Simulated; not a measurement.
What moves the field gradients of CuS?

Cell of run 1: a structure deposited in the COD.

Space group Cmcm (No. 63); a = 3.7630, b = 6.5680, c = 16.2250 Å.

| site | Wyckoff | site symmetry | x | y | z |
| --- | --- | --- | --- | --- | --- |
| Cu1 | 4c | m2m | 0.5000 | 0.8623 | 0.2500 |
| Cu3 | 8f | m.. | 0.5000 | 0.8372 | 0.6070 |
| S7 | 4c | m2m | 0.5000 | 0.8068 | 0.7500 |
| S9 | 8f | m.. | 0.5000 | 0.5008 | 0.5627 |

One atom of each set is listed; the run and its k-mesh use a cell of 12 atoms with edges of 3.78, 3.78, 16.23 Å.

Relaxed positions (PBE, cell held):

Cu1 (0.5000, 0.8936, 0.2500)
Cu3 (0.5000, 0.8430, 0.6082)
S7 (0.5000, 0.7755, 0.7500)
S9 (0.5000, 0.5081, 0.5650)

All runs are DFT with the program (plane waves and PAW, scalar-relativistic unless spin–orbit coupling is named, Γ-centred meshes, Fermi–Dirac smearing where given) in this cell. Start moments of run 1 as typed (μB): 1 on each Cu, none on the rest.

Run 1: PBE, parallel start moments, atoms as given; 420 eV, 14×14×3 k-points, smearing 0.05 eV.
Run 2: PBE, parallel start moments, atoms relaxed; 420 eV, 14×14×3 k-points, smearing 0.05 eV.
Run 3: r2SCAN, parallel start moments, at the relaxed atoms; 500 eV, 14×14×3 k-points, smearing 0.05 eV.
Run 4: LDA, parallel start moments, at the relaxed atoms; 420 eV, 14×14×3 k-points, smearing 0.05 eV.

```csv
run,Cu1 V_zz (η),Cu3 V_zz (η),S7 V_zz (η),S9 V_zz (η)
1,4.54 (0.04),-0.66 (0.82),1.09 (0.20),18.48 (0.02)
2,4.24 (0.21),0.77 (0.43),-0.94 (0.64),19.30 (0.05)
3,5.40 (0.13),0.92 (0.41),-0.70 (0.17),19.98 (0.05)
4,?,?,?,?
```

V_zz in 10²¹ V/m².

Problem. Estimate the row of run 4.

Solution. Cu1: 4.12 (0.21); Cu3: 0.73 (0.39); S7: -0.96 (0.68); S9: 18.94 (0.05). It lies nearest to run 2, from whose tensors on these sites it differs by 0.36 at most (largest principal value of the difference, on S9). Taken one at a time, the positions of the atoms (as given or relaxed) move the tensors on these sites by up to 1.71 (largest principal value of the change, on S9), the functional (between the two that differ most) by 1.28 (Cu1). Without a gap such differences can lie within the error of the k-mesh, so this order isn't firm. On some sites the largest principal value moves to another axis from run to run, and the sign of V_zz can flip with it.

In run 3 the program didn't check the stability of the electronic state in full, so a lower one may lie near. In runs 1, 2, 3, 4 there is no gap above 0.1 eV, so the gradients can move by 10 % or more with the k-mesh. In runs 1, 2, 3, 4 the start moments die out. In run 1 the atoms aren't at the calculated equilibrium (largest force 1.0 eV/Å). The cell isn't the equilibrium one in run 4 (calculated pressure -6 GPa), and the entry's cell may itself be off.

Time and hardware: 4 timed runs behind this (inputs of 12 atoms) took 84 s to 5.5 min of wall time each, on 4 threads of Intel Xeon Platinum 8375C (Ice Lake). Launch command: `dft run input.yaml --threads 4 --pin off --max-ram 10240MiB --backend cpu --events-out ev --progress --plain --runs-dir out`. The hosts were shared, and the program was a development build.
